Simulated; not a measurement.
# Nb2N: properties at the relaxed cell, part 2 of 3

This session takes Nb2N and sets out to compare with the cell as listed and measure the bulk modulus from energies at several volumes.

DFT PBE, scalar-relativistic, plane waves, PAW.

### 5 The cell scaled to 0.97 of its volume

Input file input.yaml:

```yaml
crystal:
  lattice:
    - [5.2621642071, 0.0, 0.0]
    - [-2.6310821036, 4.5571678823, 0.0]
    - [0.0, 0.0, 4.9377871167]
  atoms:
    - { symbol: Nb, position: [0.0, 0.3335667609, 0.7513104899] }
    - { symbol: Nb, position: [0.3335667609, 0.0, 0.7513104899] }
    - { symbol: Nb, position: [0.6664332391, 0.6664332391, 0.7513104899] }
    - { symbol: Nb, position: [0.0, 0.6664332391, 0.2486895101] }
    - { symbol: Nb, position: [0.6664332391, 0.0, 0.2486895101] }
    - { symbol: Nb, position: [0.3335667609, 0.3335667609, 0.2486895101] }
    - { symbol: "N", position: [0.6666666667, 0.3333333333, 0.5] }
    - { symbol: "N", position: [0.3333333333, 0.6666666667, 0.5] }
    - { symbol: "N", position: [0.0, 0.0, 0.0] }
basis:
  ecutwfc: 420
kpoints:
  mp_grid: { grid: [12, 12, 8] }
hamiltonian:
  xc: pbe
scf:
  occupations: { method: gaussian, width: 0.1 }
output:
  forces: true
  stress: true
  eigenvalues: true
relax:
  adjacent_minimum: "off"
  f_tol: 0.01
  max_steps: 30
  cell: { stress_tol: 0.1, fix: [volume] }
```

The run is started by

```console
$ dft run input.yaml --threads 2 --pin off --max-ram 5120MiB --backend cpu --events-out ev --progress --plain --runs-dir out
```

Log:

```text
Warning: RAYON_NUM_THREADS=2 ignored (pool sized by the plan → 2); use --threads N
Engine: dft, x86_64-unknown-linux-gnu
Pseudopotentials: kind: paw
Pseudopotential: Nb, paw, valence charge 13, recommended cutoff 420 eV (normal), Nb.paw
Pseudopotential: N, paw, valence charge 5, recommended cutoff 420 eV (normal), N.paw
Functional definition: PBE
  parameter kappa = 0.804
  parameter beta = 0.06672455060314922
  exchange = pbe_x(kappa = kappa, mu = beta*pi^2/3)
  correlation = pbe_c(beta = beta)
Crystal: 9 atoms, lattice volume = 118.411 Å³
Basis set: ecut = 420 eV, 2327 PW (Γ), exchange–correlation on 72×72×72 points (8 copies of the dense FFT grid, shifted against one another)
Bands: 56, of which v1, the nominal top of the filled ones, is band 47 counted from 1 (46 counted from 0)
Symmetry: 12 space group operations
Space group: P-31m (ITA 162), of the structure as read, at distance tolerance 4.9e-5 Å
k-points: 131 of 1152
Non-local potential: Nb, projectors of the file, l = 0: 3, l = 1: 2, l = 2: 2, l = 3: 1
Non-local potential: N, projectors of the file, l = 0: 2, l = 1: 2, l = 2: 1
PAW form: soft (Blöchl's): semilocal exchange-correlation on the pseudo side does not see the compensation charge
PAW one-centre angular grid: Nb, 590 points (default); XC on 64 Gauss nodes
PAW one-centre angular grid: N, 110 points (default); XC on 64 Gauss nodes
Initial density: superposition of atomic densities (neutral atoms: chi_scale 0, normalization atom), corrected by the library's trained network
Initial wavefunctions: pseudopotential atomic-orbital guess
Functional: x = pbe(κ = 0.804, μ = 0.2195149727645171), c = pbe(β = 0.06672455060314922)
SCF iter   1: F=—  HF=-28474.054465 eV  |F-HF|=—  |Δ(HF+E_count)|=         —  Δρ=6.45e-3  dr2=4.74e-2  ethr=1.77e-3  ⟨swp⟩=5.1  Hψ=27712  notcnv=0
preconditioner: auto → Kerker (q_TF=auto, 2.621 Å⁻¹)  [metal: Δε(μ)=0.002 eV  Ē_g=7.186 eV  σ=0.100 eV  W_gap=0.01  n_scr=28 (ndim 8)  ℏωp=22.9 eV  f_vac=0.000  D(μ)=3.40/eV (n_scr^D=20)]
SCF iter   2: F=—  HF=-28474.049960 eV  |F-HF|=—  |Δ(HF+E_count)|=   4.51e-3  Δρ=3.55e-3  dr2=1.52e-2  ethr=5.10e-5  ⟨swp⟩=1.6  Hψ=8740  notcnv=0  defer=1
SCF iter   3: F=—  HF=-28474.048391 eV  |F-HF|=—  |Δ(HF+E_count)|=   1.57e-3  Δρ=6.44e-4  dr2=1.16e-3  ethr=1.63e-5  ⟨swp⟩=2.0  Hψ=9196  notcnv=0  defer=1
SCF iter   4: F=—  HF=-28474.048137 eV  |F-HF|=—  |Δ(HF+E_count)|=   2.54e-4  Δρ=2.10e-4  dr2=6.37e-5  ethr=1.25e-6  ⟨swp⟩=2.0  Hψ=9244  notcnv=0  defer=1
SCF iter   5: F=—  HF=-28474.048140 eV  |F-HF|=—  |Δ(HF+E_count)|=   3.32e-6  Δρ=3.99e-5  dr2=1.64e-6  ethr=6.85e-8  ⟨swp⟩=2.0  Hψ=9562  notcnv=0  defer=1
SCF iter   6: F=—  HF=-28474.048140 eV  |F-HF|=—  |Δ(HF+E_count)|=   2.14e-8  Δρ=1.45e-5  dr2=1.84e-7  ethr=1.77e-9  ⟨swp⟩=2.0  Hψ=9889  notcnv=0  defer=1
SCF iter   7: F=-28474.048140 eV  HF=-28474.048140 eV  |F-HF|=6.16e-9  |Δ(HF+E_count)|=   2.55e-8  Δρ=2.84e-6  dr2=1.15e-8  ethr=1.08e-10  ⟨swp⟩=9.6  Hψ=27203  notcnv=0
SCF 1 converged in 7 iterations: F = -28474.048140 eV  dr2 = 1.15e-8
relax step   1: F+E_penalty+E_count = -28474.04813997 eV  Δ(F+E_penalty+E_count) = +0.000e0 eV  max|allowed force component| = 7.366e-2 eV/Å  Δτ_max = 0.0000 Å  P = +8.380 GPa  Ω = 118.411 Å³  fix = [volume]  reactions: volume +8.380 GPa  (7 SCF iters, dr2 threshold 1.00e-7 eV, accepted)
Initial density: handed on by an earlier stage of this run
Initial wavefunctions: those handed on with the density
iter 1 solved again at ethr=6.92e-6 eV; its pass at ethr=3.10e-3 eV (dr2=6.43e-3 eV) is discarded
SCF iter   1: F=—  HF=-28474.048453 eV  |F-HF|=—  |Δ(HF+E_count)|=         —  Δρ=1.46e-3  dr2=6.15e-3  ethr=6.92e-6  ⟨swp⟩=2.0  Hψ=27730  notcnv=0
preconditioner: auto → Kerker (q_TF=auto, 2.621 Å⁻¹)  [metal: Δε(μ)=0.020 eV  Ē_g=7.156 eV  σ=0.100 eV  W_gap=0.11  n_scr=28 (ndim 8)  ℏωp=22.9 eV  f_vac=0.000  D(μ)=3.31/eV (n_scr^D=20)]
SCF iter   2: F=—  HF=-28474.047758 eV  |F-HF|=—  |Δ(HF+E_count)|=   6.94e-4  Δρ=8.85e-4  dr2=2.67e-3  ethr=6.61e-6  ⟨swp⟩=1.0  Hψ=7336  notcnv=0
SCF iter   3: F=—  HF=-28474.047168 eV  |F-HF|=—  |Δ(HF+E_count)|=   5.90e-4  Δρ=1.63e-4  dr2=8.00e-5  ethr=2.87e-6  ⟨swp⟩=2.0  Hψ=8735  notcnv=0
SCF iter   4: F=—  HF=-28474.047166 eV  |F-HF|=—  |Δ(HF+E_count)|=   2.59e-6  Δρ=5.92e-5  dr2=3.14e-6  ethr=8.61e-8  ⟨swp⟩=2.0  Hψ=9754  notcnv=0
iter 5 did not close the SCF: its close was put off for the readings that it lacked (scf_convergence_deferred on its scf_iter line)
SCF iter   5: F=-28474.047165 eV  HF=-28474.047165 eV  |F-HF|=6.09e-8  |Δ(HF+E_count)|=   4.27e-7  Δρ=1.18e-5  dr2=1.51e-7  ethr=3.37e-9  ⟨swp⟩=2.1  Hψ=8966  notcnv=0
SCF iter   6: F=-28474.047165 eV  HF=-28474.047165 eV  |F-HF|=1.52e-8  |Δ(HF+E_count)|=   1.81e-8  Δρ=4.45e-6  dr2=2.24e-8  ethr=1.63e-10  ⟨swp⟩=3.2  Hψ=24710  notcnv=0
SCF 2 converged in 6 iterations: F = -28474.047165 eV  dr2 = 2.24e-8
relax step   2: F+E_penalty+E_count = -28474.04716513 eV  Δ(F+E_penalty+E_count) = +9.748e-4 eV  max|allowed force component| = 1.016e-1 eV/Å  Δτ_max = 0.0090 Å  P = +8.227 GPa  Ω = 118.411 Å³  energy of the carried Pulay correction = -9.069e-17 eV  fix = [volume]  (6 SCF iters, dr2 threshold 3.39e-7 eV, rejected (line search))
iter 1 solved again at ethr=2.54e-6 eV; its pass at ethr=3.10e-3 eV (dr2=2.36e-3 eV) is discarded
SCF iter   1: F=—  HF=-28474.049377 eV  |F-HF|=—  |Δ(HF+E_count)|=         —  Δρ=8.88e-4  dr2=2.25e-3  ethr=2.54e-6  ⟨swp⟩=2.0  Hψ=27580  notcnv=0
preconditioner: auto → Kerker (q_TF=auto, 2.621 Å⁻¹)  [metal: Δε(μ)=0.008 eV  Ē_g=7.169 eV  σ=0.100 eV  W_gap=0.05  n_scr=28 (ndim 8)  ℏωp=22.9 eV  f_vac=0.000  D(μ)=3.37/eV (n_scr^D=20)]
SCF iter   2: F=—  HF=-28474.049121 eV  |F-HF|=—  |Δ(HF+E_count)|=   2.56e-4  Δρ=5.43e-4  dr2=9.93e-4  ethr=2.42e-6  ⟨swp⟩=1.0  Hψ=7336  notcnv=0
SCF iter   3: F=—  HF=-28474.048901 eV  |F-HF|=—  |Δ(HF+E_count)|=   2.20e-4  Δρ=9.46e-5  dr2=2.57e-5  ethr=1.07e-6  ⟨swp⟩=2.0  Hψ=8750  notcnv=0
SCF iter   4: F=—  HF=-28474.048907 eV  |F-HF|=—  |Δ(HF+E_count)|=   5.98e-6  Δρ=3.58e-5  dr2=1.17e-6  ethr=2.76e-8  ⟨swp⟩=2.0  Hψ=9796  notcnv=0
SCF iter   5: F=—  HF=-28474.048907 eV  |F-HF|=—  |Δ(HF+E_count)|=   3.46e-7  Δρ=6.65e-6  dr2=4.77e-8  ethr=1.25e-9  ⟨swp⟩=2.1  Hψ=8795  notcnv=0
SCF iter   6: F=—  HF=-28474.048907 eV  |F-HF|=—  |Δ(HF+E_count)|=   5.88e-9  Δρ=1.90e-6  dr2=4.17e-9  ethr=5.13e-11  ⟨swp⟩=2.0  Hψ=10288  notcnv=0
SCF iter   7: F=-28474.048907 eV  HF=-28474.048907 eV  |F-HF|=1.09e-10  |Δ(HF+E_count)|=  7.53e-10  Δρ=4.76e-7  dr2=2.19e-10  ethr=1.00e-12  ⟨swp⟩=3.5  Hψ=28971  notcnv=0
SCF 3 converged in 7 iterations: F = -28474.048907 eV  dr2 = 2.19e-10
relax step   3: F+E_penalty+E_count = -28474.04890708 eV  Δ(F+E_penalty+E_count) = -7.671e-4 eV  max|allowed force component| = 2.744e-3 eV/Å  Δτ_max = 0.0034 Å  P = +8.312 GPa  Ω = 118.411 Å³  energy of the carried Pulay correction = +9.855e-15 eV  fix = [volume]  reactions: volume +8.312 GPa  (7 SCF iters, accepted)
Initial wavefunctions: pseudopotential atomic-orbital guess (no wavefunctions were taken with the density)
iter 1 solved again at ethr=3.32e-8 eV; its pass at ethr=3.10e-3 eV (dr2=3.09e-5 eV) is discarded
SCF iter   1: F=—  HF=-28474.048904 eV  |F-HF|=—  |Δ(HF+E_count)|=         —  Δρ=4.90e-6  dr2=3.11e-9  ethr=3.32e-8  ⟨swp⟩=3.7  Hψ=47056  notcnv=0
eigensolver tolerance schedule: the retry pair's looser diagonalisation over-reported the residual by 9915.64 of it (diagonalisation noise at 0.12 of the residual, at the tolerance the schedule requests for it); recorded, not acted on — ethr = c·dr2/N_el stays at c = 1.0e-1
preconditioner: auto → Kerker (q_TF=auto, 2.621 Å⁻¹)  [metal: Δε(μ)=0.004 eV  Ē_g=7.165 eV  σ=0.100 eV  W_gap=0.02  n_scr=28 (ndim 8)  ℏωp=22.9 eV  f_vac=0.000  D(μ)=3.36/eV (n_scr^D=20)]
SCF iter   2: F=—  HF=-28474.048918 eV  |F-HF|=—  |Δ(HF+E_count)|=   1.38e-5  Δρ=2.40e-6  dr2=7.47e-10  ethr=3.35e-12  ⟨swp⟩=3.0  Hψ=17714  notcnv=0
iter 3 did not close the SCF: its close was put off for the readings that it lacked (scf_convergence_deferred on its scf_iter line)
SCF iter   3: F=-28474.048918 eV  HF=-28474.048918 eV  |F-HF|=4.37e-11  |Δ(HF+E_count)|=   2.84e-9  Δρ=4.67e-7  dr2=7.41e-11  ethr=1.00e-12  ⟨swp⟩=2.0  Hψ=10028  notcnv=0
iter 4 did not close the SCF: its close was put off for the readings that it lacked (scf_convergence_deferred on its scf_iter line)
SCF iter   4: F=-28474.048918 eV  HF=-28474.048918 eV  |F-HF|=3.64e-12  |Δ(HF+E_count)|=  7.64e-11  Δρ=1.24e-7  dr2=9.15e-12  ethr=1.00e-12  ⟨swp⟩=1.0  Hψ=7336  notcnv=0
iter 5 did not close the SCF: its close was put off for the readings that it lacked (scf_convergence_deferred on its scf_iter line)
SCF iter   5: F=-28474.048918 eV  HF=-28474.048918 eV  |F-HF|=3.64e-12  |Δ(HF+E_count)|=  7.28e-12  Δρ=2.57e-8  dr2=9.10e-13  ethr=1.00e-12  ⟨swp⟩=1.0  Hψ=7336  notcnv=0
iter 6 did not close the SCF: its close was put off for the readings that it lacked (scf_convergence_deferred on its scf_iter line)
SCF iter   6: F=-28474.048918 eV  HF=-28474.048918 eV  |F-HF|=7.28e-12  |Δ(HF+E_count)|=  3.64e-12  Δρ=1.32e-8  dr2=1.70e-13  ethr=1.00e-12  ⟨swp⟩=1.0  Hψ=7336  notcnv=0
SCF iter   7: F=-28474.048918 eV  HF=-28474.048918 eV  |F-HF|=0.00e0  |Δ(HF+E_count)|=  7.28e-12  Δρ=7.65e-9  dr2=1.84e-14  ethr=1.00e-12  ⟨swp⟩=1.7  Hψ=16349  notcnv=0
SCF 4 converged in 7 iterations: F = -28474.048918 eV  dr2 = 1.84e-14
relax step   4: F+E_penalty+E_count = -28474.04891757 eV  Δ(F+E_penalty+E_count) = -1.049e-5 eV  max|allowed force component| = 2.746e-3 eV/Å  Δτ_max = 0.0000 Å  P = +8.312 GPa  Ω = 118.411 Å³  fix = [volume]  reactions: volume +8.312 GPa  stress off target by 1.34e-2 GPa on what of the cell is left free  SCF on the basis re-selected at this cell (its energy is not comparable with the rows above)  (7 SCF iters)
basis re-selected at this cell: Δ(F+E_penalty+E_count) = -1.049e-5 eV, ΔP = -0.000 GPa vs the last step (what re-selecting the basis moved, of the pressure what is left beyond the Pulay correction that the steps carried, after the strain that the cell walked since its last selection, with what the two solves' SCF thresholds leave and, on support functions, any second-order correction that the steps lacked; it is no measure of the basis error at this ecutwfc). This SCF's stress stands 1.34e-2 GPa from its target on what of the cell is left free (relax.cell.stress_tol is 1.00e-1 GPa) and its largest allowed force component is 2.75e-3 eV/Å (relax.f_tol is 1.00e-2 eV/Å): within both
SCF converged after 7 iterations
Free energy (F): -28474.048918 eV
Harris-Foulkes:  -28474.048918 eV  (|F-HF|=0.00e0)
Internal energy: -28474.032120 eV  (E = F + TS)
E sigma→0 (E₀):  -28474.040519 eV
Entropy (-TS):   -0.016797 eV (-1.866 meV/atom)
Fermi energy:    19.093829 eV
--- Per-component energies (eV) ---
  E_band       = -266.936690
  E_kinetic    = 2775.045766
  E_local      = -4460.767331  (includes V_loc(G=0)·N_el)
  E_nonlocal   = 847.078683
  E_hartree    = 1394.185014
  E_xc         = -1241.009422
  E_vxc        = -1517.250991  (∫ρ·V_xc dr)
  E_paw        = -18819.939884  (= ΣΔE_a)
  E_vpaw       = -699.413193  (= ΣTr[D̂ρ^β])
  E_aug_tail   = 0.000345  (compensation charges beyond the density's cutoff)
  E_ewald      = -8968.625292
  E_smearing   = -0.016797  (= −TS)
  E_closure    = 0.000000  (closes the sum)
  Σ components = -28474.048918   (vs F -28474.048918, Δ=0.00e0)
--- Forces (eV/Å), atoms counted from 1 ---
  atom   1  Nb     0.00137310    -0.00237828     0.00241180
  atom   2  Nb    -0.00274620    -0.00000000     0.00241180
  atom   3  Nb     0.00137310     0.00237828     0.00241180
  atom   4  Nb    -0.00137310     0.00237828    -0.00241180
  atom   5  Nb     0.00274620     0.00000000    -0.00241180
  atom   6  Nb    -0.00137310    -0.00237828    -0.00241180
  atom   7  N     -0.00000000    -0.00000000    -0.00000000
  atom   8  N      0.00000000     0.00000000     0.00000000
  atom   9  N     -0.00000000    -0.00000000     0.00000000
  max |Σ_I F_I| component: 1.43e-17 eV/Å
--- Stress (GPa, compression-positive) ---
        8.318269       0.000000      -0.000000
        0.000000       8.318269      -0.000000
       -0.000000      -0.000000       8.298099
  P = ⅓ Tr σ = 8.3115 GPa (83.115 kbar)
--- Band table (eV; the first three rows and the last of 131) ---
  k-point 0: bands = ["-36.2995", "-36.1241", "-36.0849", "-36.0849", "-36.0841", "-36.0841", "-13.2394", "-12.8043", "-12.5332", "-12.5327", "-12.5327", "-12.5313", "-12.5313", "-12.3698", "-12.3691", "-12.2341", "-12.2341", "-12.2277", "-12.2277", "-11.9145", "-11.9145", "-11.7926", "-11.7926", "-11.7676", "2.1888", "3.2688", "4.0454", "11.5174", "12.6307", "12.6307", "12.7024", "12.7024", "13.3786", "13.5143", "13.5143", "13.7394", "14.2889", "16.2383", "16.8055", "16.8055", "17.3320", "17.3320", "17.9888", "18.1810", "18.5917", "18.5917", "18.7553", "18.8549", "18.8549", "19.6076", "19.6076", "20.9391", "20.9391", "21.4914", "22.0079", "22.0079"]
  k-point 1: bands = ["-36.2929", "-36.1309", "-36.0856", "-36.0856", "-36.0833", "-36.0833", "-13.2011", "-12.7897", "-12.6487", "-12.6487", "-12.5146", "-12.4654", "-12.4654", "-12.3937", "-12.3851", "-12.2741", "-12.2741", "-12.1390", "-12.1390", "-11.9066", "-11.9066", "-11.8099", "-11.7945", "-11.7945", "2.2624", "3.2761", "3.9780", "11.5707", "12.1824", "12.1824", "13.0058", "13.0058", "13.3599", "13.5205", "13.6309", "13.6309", "14.5909", "16.3131", "16.8753", "16.8753", "17.3312", "17.3312", "17.8720", "18.1258", "18.3781", "18.3781", "18.7583", "19.0779", "19.0779", "19.8067", "19.8067", "20.7932", "20.7932", "21.1506", "21.9706", "21.9706"]
  k-point 2: bands = ["-36.2742", "-36.1502", "-36.0864", "-36.0864", "-36.0824", "-36.0824", "-13.0927", "-12.7539", "-12.7539", "-12.7486", "-12.5058", "-12.5058", "-12.4831", "-12.4416", "-12.4297", "-12.2134", "-12.2134", "-12.0601", "-12.0601", "-11.9244", "-11.8862", "-11.8862", "-11.7977", "-11.7977", "2.4697", "3.2938", "3.7853", "11.7205", "11.7594", "11.7594", "13.0319", "13.0319", "13.1861", "13.3160", "13.9590", "13.9590", "15.1752", "16.5152", "17.0027", "17.0027", "17.3983", "17.3983", "17.6503", "17.9782", "18.1229", "18.1229", "18.5617", "19.4090", "19.4090", "20.2466", "20.2466", "20.5132", "20.6174", "20.6174", "21.6774", "21.6774"]
  k-point 130: bands = ["-36.1750", "-36.1750", "-36.1719", "-36.0812", "-36.0803", "-36.0803", "-12.9273", "-12.9273", "-12.8132", "-12.5663", "-12.4857", "-12.4857", "-12.4624", "-12.4624", "-12.4605", "-12.1838", "-12.0888", "-12.0888", "-12.0771", "-12.0771", "-11.9596", "-11.8709", "-11.8120", "-11.8120", "3.1545", "3.1545", "3.2534", "11.6743", "11.7653", "11.7653", "13.0241", "13.0241", "13.5263", "13.5854", "13.9615", "13.9615", "15.4220", "15.7535", "15.7535", "16.1017", "16.6822", "16.6822", "17.5394", "17.5394", "17.9108", "19.0857", "19.0857", "19.6961", "20.5093", "20.9181", "20.9181", "21.2661", "21.2909", "21.2909", "22.0229", "22.0229"]
--- Relaxed structure (3 steps of the walk, 2 accepted, 1 SCFs on fresh bases) ---
  F+E_penalty+E_count = -28474.04891757 eV   max|allowed force component| = 2.746e-3 eV/Å   (the final SCF, on the basis selected at the relaxed cell)
  cell:  # Å, volume = 118.4109 Å³
    - [5.259867182563122, 2.8854959887606307e-11, -4.2522057159815785e-20]
    - [-2.62993359130655, 4.555178600617317, 8.504411431963014e-20]
    - [-3.9900857851697834e-20, 6.911031306384711e-20, 4.9421007978544225]
  atoms:
    - { symbol: Nb, position: [2.7755575615628914e-17, 0.33389361552141783, 0.7519107403662167] }
    - { symbol: Nb, position: [0.33389361552141783, 7.550471730708924e-21, 0.7519107403662167] }
    - { symbol: Nb, position: [0.666106384478582, 0.6661063844785821, 0.7519107403662167] }
    - { symbol: Nb, position: [4.187815654117745e-35, 0.6661063844785821, 0.24808925963378334] }
    - { symbol: Nb, position: [0.6661063844785821, -7.550471701780299e-21, 0.24808925963378334] }
    - { symbol: Nb, position: [0.33389361552141783, 0.3338936155214178, 0.24808925963378334] }
    - { symbol: N, position: [0.6666666666666666, 0.3333333333333333, 0.5] }
    - { symbol: N, position: [0.3333333333333333, 0.6666666666666666, 0.5] }
    - { symbol: N, position: [-1.432296499818462e-37, 3.913106809108684e-37, -3.903510789973622e-20] }
```

It took 5.4 min on 2 threads of Intel Xeon at 2.50GHz (Skylake/Cascade Lake), shared host; peak memory 0.88 GiB.

The steps of the relaxation:

```csv
step,E - E(step 1) (eV/cell),largest force component (eV/Å),pressure (GPa),volume (Å³)
1,0.0000,0.0737,8.38,118.41
2,0.0010,0.1016,8.23,118.41
3,-0.0008,0.0027,8.31,118.41
4,-0.0008,0.0027,8.31,118.41
```

Step 1 is the start. Step 4 repeats the geometry before it on a plane-wave basis chosen anew for that cell, so its energy need not be comparable with the rows above. Step 2 was tried and not accepted.

|  | before | after | change |
| --- | --- | --- | --- |
| a (Å) | 5.262 | 5.260 | 0.0 % |
| b (Å) | 5.262 | 5.260 | 0.0 % |
| c (Å) | 4.938 | 4.942 | +0.1 % |
| volume (Å³/atom) | 13.16 | 13.16 | 0.0 % |
| shortest distance (Å) | 2.142 | 2.142 | 0.0 % |
| space group (0.01 Å) | P-31m | P-31m | same |

Forces and stress were held to the start's 12 operations: a distortion of lower symmetry was not tested.

[end of part 2 of 3]
